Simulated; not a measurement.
What DFT gives for ScSiAu

```xyz
6
Lattice="4.1911 0.0000 0.0000 -2.0956 3.6296 0.0000 0.0000 0.0000 6.7692" Properties=species:S:1:pos:R:3 pbc="T T T"
Sc    0.0000    0.0000    3.3846
Au    2.0958    1.2097    1.4608
Au    2.0953    1.2097    5.3084
Sc    0.0000    0.0000    0.0000
Si   -0.0002    2.4199    2.0105
Si    0.0002    2.4199    4.7588
```

The numbers come from plane-wave PAW DFT: PBE, no spin polarisation, 420 eV, 9×9×5 Γ-centred k points, fermi-dirac occupations (width 0.1 eV). Nothing was relaxed.

**Question.** What does the stress say?

**Answer.** The pressure is 5.8 GPa (compression positive), so with the atoms held at these fractions the cell would first expand. The principal stresses 4.4, 6.4, 6.4 GPa differ, so its shape would change too.

**Question.** What is the formation energy?

**Answer.** -0.75 eV an atom against the elements' usual phases (free molecules for gases, crystals otherwise, with no correction for O₂ or N₂), so it is bound against them; other compounds may still compete. Relaxing would lower it.

**Question.** Where is the largest force?

**Answer.** The largest is on Si6 (and as large on other atoms): 0.09 eV/Å, components (0.00, 0.00, 0.09). It makes 77° with the line to a nearest neighbour, Au3 at 2.48 Å.

**Question.** Give the Bader charges.

**Answer.** Bader charges in e: Sc +1.47 to +1.58, Si -0.07, Au -1.46. In the mean Sc gives up most and Au takes most.

**Question.** What happens at the Fermi level?

**Answer.** It is a metal, with about 0.36 states/eV a cell as the mean within 0.25 eV of the Fermi level, mostly Sc d (65 %) and Si p (18 %).

Origin: a database entry at a rescaled volume.

Time and hardware: the run behind this (6 atoms in its input) took 53 s (wall time) on one thread (processor not recorded). The program was a development build.
